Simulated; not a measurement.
Set up this calculation, as the native input.

```yaml
Task: relaxation of cell and atoms
Functional: PBEsol
Dispersion: D4
Potentials_or_basis: built-in PAW
Cutoff: "420 eV (not typed: the program's choice for these potentials)"
k_mesh: 7 × 7 × 7
Occupations: fermi-dirac, width 0.05 eV
Spin: no spin polarisation
```

CSO:

```xyz
3
Lattice="3.2940 1.9018 2.0235 -3.2940 1.9018 2.0235 0.0000 -3.8036 2.0235" Properties=species:S:1:pos:R:3 pbc="T T T"
S     0.0000    0.0000    3.2842
O     0.0000    0.0000    6.0189
C     0.0000    0.0000    4.8425
```

The cell comes from a database or a generator and needn't be the stable form of this composition.

These files were run (other wordings do the same):

input.yaml

```yaml
crystal:
  lattice:
    - [3.2939890256, 1.9017854506, 2.0235195782]
    - [-3.2939890256, 1.9017854506, 2.0235195782]
    - [0.0, -3.8035709013, 2.0235195782]
  atoms:
    - { symbol: S, position: [0.541004, 0.541004, 0.541004] }
    - { symbol: O, position: [0.991493, 0.991493, 0.991493] }
    - { symbol: C, position: [0.797703, 0.797703, 0.797703] }
hamiltonian:
  xc: pbesol
  pseudopotentials: { kind: paw }
  dispersion: d4
kpoints:
  mp_grid: { grid: [7, 7, 7] }
scf:
  occupations: { method: fermi_dirac, width: 0.05 }
output:
  forces: true
  stress: true
  eigenvalues: true
relax:
  f_tol: 0.01
  max_steps: 40
  cell: { stress_tol: 0.05 }
```

Potentials or basis: built-in PAW.

The run is started by

```console
$ dft run input.yaml --threads 2 --pin off --max-ram 5632MiB --backend cpu --events-out ev --progress --plain --runs-dir out
```

Results of the run:

```
Relaxed volume                         : 20.71 Å³/atom
Relaxed cell                           : a = 4.012 Å, b = 4.012 Å, c = 4.012 Å, α = 98.60°, β = 98.60°, γ = 98.60°
Space group after relaxing (to 0.05 Å) : R3m (No. 160)
Energy gained by relaxing              : 10.5 meV/atom
Ionic steps                            : 14
Pressure after relaxing                : 0.0 GPa
Band gap on the k mesh                 : 4.63 eV, indirect (least direct gap 4.78 eV)
```

Caveat: the volume moved by over 15 %; odd divisions of the mesh miss points on the zone boundary, where band edges often lie, so the gap on the mesh can be too wide; the plane-wave basis is chosen anew once the cell has moved, so the energies of steps on either side of that aren't comparable; the pressure holds a Pulay correction of +0.3 GPa for the finite cutoff; the PAW data sets come from PBE, with cores solved anew for the run's functional, which leaves a small shift of forces and pressure.

It took 30 s on 2 threads of Arm Neoverse V2, on a shared host, peak memory 0.39 GiB.
